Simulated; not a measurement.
Crystal: TiSe2.

```xyz
3
Lattice="3.5360 0.0000 0.0000 -1.7680 3.0623 0.0000 0.0000 0.0000 6.0040" Properties=species:S:1:pos:R:3 pbc="T T T"
Se    1.7680    1.0208    4.4718
Se    0.0000    2.0415    1.5322
Ti    0.0000    0.0000    0.0000
```

| Item | Value |
| --- | --- |
| Program | unnamed code |
| Task | relaxation of cell and atoms |
| Functional | PBE |
| Dispersion | D3(BJ) |
| Potentials or basis | built-in PAW |
| Cutoff | 420 eV (not typed: the program's choice for these potentials) |
| k mesh | 9 × 9 × 5 |
| Occupations | fermi-dirac, width 0.05 eV |
| Spin | no spin polarisation |

At the start: volume 21.67 Å³/atom.

Where does the relaxation end?

It ends after 5 steps and the volume is 20.51 Å³/atom (-5.3 %); space group P-3m1 (No. 164, to 0.05 Å).

The path:
```tsv
step	energy change (eV)	largest force (eV/Å)	volume (Å³)
1	0.0000	0.0841	65.01
2	-0.0228	0.0251	62.09
3	-0.0240	0.0201	61.46
4	-0.0241	0.0033	61.54
5	-0.0237	0.0033	61.54
```

Final structure:
```
Se Ti
1.0
     3.48306    0.00000    0.00000
    -1.74153    3.01642    0.00000
     0.00000    0.00000    5.85744
Se Ti
2 1
Direct
  0.66667 0.33333 0.73509
  0.33333 0.66667 0.26491
  0.00000 0.00000 0.00000
```

Caveat: the plane-wave basis is chosen anew once the cell has moved, so the energies of steps on either side of that aren't comparable.

Time and hardware: the PBE+D3(BJ) cell relaxation behind this (3 atoms in its input) took 28 s of wall time on 2 threads of Intel Xeon at 2.5 GHz (Skylake/Cascade Lake), with a peak memory of 0.44 GiB. The command was `dft run input.yaml --threads 2 --pin off --max-ram 5632MiB --backend cpu --events-out ev --progress --plain --runs-dir out`. The host was shared, and the program was a development build.
